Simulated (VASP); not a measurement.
Wanted: the native input for a VASP 6.6.1 run.

- Task: band structure
- Functional: HSE06
- Potentials or basis: VASP PAW PBE potentials, release 64 (K_sv, S)
- Cutoff: 520 eV
- k mesh: 4 × 4 × 4
- Occupations: gaussian, width 0.02 eV
- Spin: no spin polarisation
- Ladder: free
- Grid for exact exchange (PRECFOCK): Fast
- Screening parameter: 0.2 1/A
- Further INCAR settings: ALGO = Normal; EDIFF = 1e-07

The system is K2S.

```
K S
1.0
     0.00000    3.70694    3.70694
     3.70694    0.00000    3.70694
     3.70694    3.70694    0.00000
K S
2 1
Cartesian
  1.8535 1.8535 1.8535
  5.5604 5.5604 5.5604
  0.0000 0.0000 0.0000
```

The cell is a database's computed one.

These files were run (other wordings do the same):

POSCAR

```
K2S
1.0
    0.0000000000      3.7069394613      3.7069394613
    3.7069394613      0.0000000000      3.7069394613
    3.7069394613      3.7069394613      0.0000000000
K S
2 1
Direct
    0.2500000000      0.2500000000      0.2500000000
    0.7500000000      0.7500000000      0.7500000000
    0.0000000000      0.0000000000      0.0000000000
```

INCAR.step1

```
ALGO = Normal
EDIFF = 1E-5
ENCUT = 520
GGA = PE
ISIF = 2
ISMEAR = 0
KPAR = 4
LASPH = True
LCHARG = False
LREAL = False
LWAVE = True
NELM = 100
PREC = Accurate
SIGMA = 0.02
```

INCAR.step2

```
ALGO = Normal
EDIFF = 1E-7
ENCUT = 520
GGA = PE
HFSCREEN = 0.2
ISIF = 2
ISMEAR = 0
ISTART = 1
KPAR = 4
LASPH = True
LCHARG = False
LHFCALC = True
LREAL = False
LWAVE = False
NELM = 100
PREC = Accurate
PRECFOCK = Fast
SIGMA = 0.02
```

KPOINTS

```
k-points
0
Gamma
  4 4 4
```

KPOINTS_OPT

```
path GXWKGLUWLK,UX
10
line-mode
reciprocal
 0.0000000000  0.0000000000  0.0000000000  G
 0.5000000000  0.0000000000  0.5000000000  X

 0.5000000000  0.0000000000  0.5000000000  X
 0.5000000000  0.2500000000  0.7500000000  W

 0.5000000000  0.2500000000  0.7500000000  W
 0.3750000000  0.3750000000  0.7500000000  K

 0.3750000000  0.3750000000  0.7500000000  K
 0.0000000000  0.0000000000  0.0000000000  G

 0.0000000000  0.0000000000  0.0000000000  G
 0.5000000000  0.5000000000  0.5000000000  L

 0.5000000000  0.5000000000  0.5000000000  L
 0.6250000000  0.2500000000  0.6250000000  U

 0.6250000000  0.2500000000  0.6250000000  U
 0.5000000000  0.2500000000  0.7500000000  W

 0.5000000000  0.2500000000  0.7500000000  W
 0.5000000000  0.5000000000  0.5000000000  L

 0.5000000000  0.5000000000  0.5000000000  L
 0.3750000000  0.3750000000  0.7500000000  K

 0.6250000000  0.2500000000  0.6250000000  U
 0.5000000000  0.0000000000  0.5000000000  X
```

Potentials or basis: VASP PAW PBE potentials, release 64 (K_sv, S).

Run with:

```bash
$ cat potpaw_PBE.64/K_sv/POTCAR potpaw_PBE.64/S/POTCAR > POTCAR
$ cp INCAR.step1 INCAR
$ mpirun -np 4 vasp_std > vasp.out
$ cp INCAR.step2 INCAR
$ mpirun -np 4 vasp_std > vasp.out
```

It gave:

```json
{
  "Pressure": "0.1 GPa",
  "Band gap on the k mesh": "3.32 eV, indirect (least direct gap 3.50 eV)",
  "Band gap along the path": "3.32 eV, indirect (least direct gap 3.50 eV)"
}
```

Caveat: the PAW data sets were made with another functional, which shifts forces and pressure a little.

It took 15 min on 4 MPI ranks on Intel(R) Xeon(R) Platinum 8488C (Sapphire Rapids) (shared host), peak memory 0.37 GiB a rank.
